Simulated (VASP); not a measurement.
A calculation with VASP 6.6.1 of YCuTe2 (native input, structure from a POSCAR):

Contents of INCAR:

```
SYSTEM = YCuTe2
ALGO = Normal
EDIFF = 1E-6
ENCUT = 520
ISIF = 2
ISMEAR = 0
LASPH = .True.
LCHARG = .True.
LELF = .True.
LREAL = .False.
LVHAR = .True.
LWAVE = .False.
NELM = 80
PREC = Accurate
SIGMA = 0.02
```

The input KPOINTS:

```
k-points
0
Gamma
  7 7 4
  0 0 0
```

File POSCAR:

```
YCuTe2
1.0
    4.3582038141      0.0000000000      0.0000000000
   -2.1791019071      3.7743152179      0.0000000000
    0.0000000000      0.0000000000      6.9005690017
Te Y Cu
2 1 1
Cartesian
    2.1791019073      1.2581050725      1.8284713707
   -0.0000000003      2.5162101454      5.1418830854
    0.0000000000      0.0000000000      6.8354345309
   -0.0000000003      2.5162101454      2.5209572711
```

Potentials or basis: VASP PAW LDA potentials, release 54 (Te, Y_sv, Cu).

The run is started by

```bash
$ cat potpaw_LDA.54/Te/POTCAR potpaw_LDA.54/Y_sv/POTCAR potpaw_LDA.54/Cu/POTCAR > POTCAR
$ mpirun -np 1 vasp_std > vasp.out
```

The cell comes from a database or a generator and needn't be the stable form of this composition.

Write the same calculation in another form: ASE script, structure typed inline.

As run:

File run.py:

```python
from ase import Atoms
from ase.calculators.vasp import Vasp
from ase.dft.bandgap import bandgap

atoms = Atoms(
    ['Te', 'Te', 'Y', 'Cu'],
    cell=[[4.3582038141, 0.0, 0.0], [-2.1791019071, 3.7743152179, 0.0], [0.0, 0.0, 6.9005690017]],
    scaled_positions=[[0.6666666667, 0.3333333333, 0.264974], [0.3333333333, 0.6666666667, 0.745139], [0.0, 0.0, 0.990561], [0.3333333333, 0.6666666667, 0.365326]],
    pbc=True,
)
calc = Vasp(
    directory='calc',
    xc='lda',
    pp='LDA',
    setups='recommended',
    pp_version='54',
    prec='Accurate',
    encut=520,
    ediff=1e-06,
    ismear=0,
    sigma=0.02,
    lreal=False,
    lasph=True,
    nelm=60,
    algo='Normal',
    isif=2,
    lwave=False,
    lcharg=True,
    lelf=True,
    lvhar=True,
    kpts=[7, 7, 4],
    gamma=True,
    nbands=25,
)
atoms.calc = calc

print('energy (eV):', atoms.get_potential_energy())
print('free energy (eV):', atoms.get_potential_energy(force_consistent=True))
print('forces (eV/A):')
print(atoms.get_forces())
print('stress (eV/A^3, Voigt):', atoms.get_stress())
print('Fermi level (eV):', calc.get_fermi_level())
gap, top, bottom = bandgap(calc)
print('band gap (eV):', gap, 'from (spin, k, band)', top, 'to', bottom)
```

Potentials or basis: VASP PAW LDA potentials, release 54 (Te, Y_sv, Cu).

Launch:

```sh
$ python run.py
```

Both were run:

|  | native input, structure from a POSCAR | ASE script, structure typed inline |
| --- | --- | --- |
| Pressure | -4.1 GPa | -4.2 GPa |
| Largest force | 0.032 eV/Å | 0.032 eV/Å |
| Band gap on the k mesh | 0.57 eV, indirect (least direct gap 1.18 eV) | 0.57 eV, indirect (least direct gap 1.18 eV) |

Keys that steer only the numerical path or the files written may differ.

Caveat: spin-orbit coupling is left out, which moves the levels of the heavy elements; an odd mesh through Γ misses points on the zone boundary, where band edges often lie.

Time and hardware: of two timed runs behind this (LDA single point; inputs of 4 atoms), the shorter took 86 s of wall time and the longer 1.8 min, on one MPI rank of Intel Xeon Platinum 8259CL (Skylake/Cascade Lake). The hosts were shared with other jobs, which can slow a run.
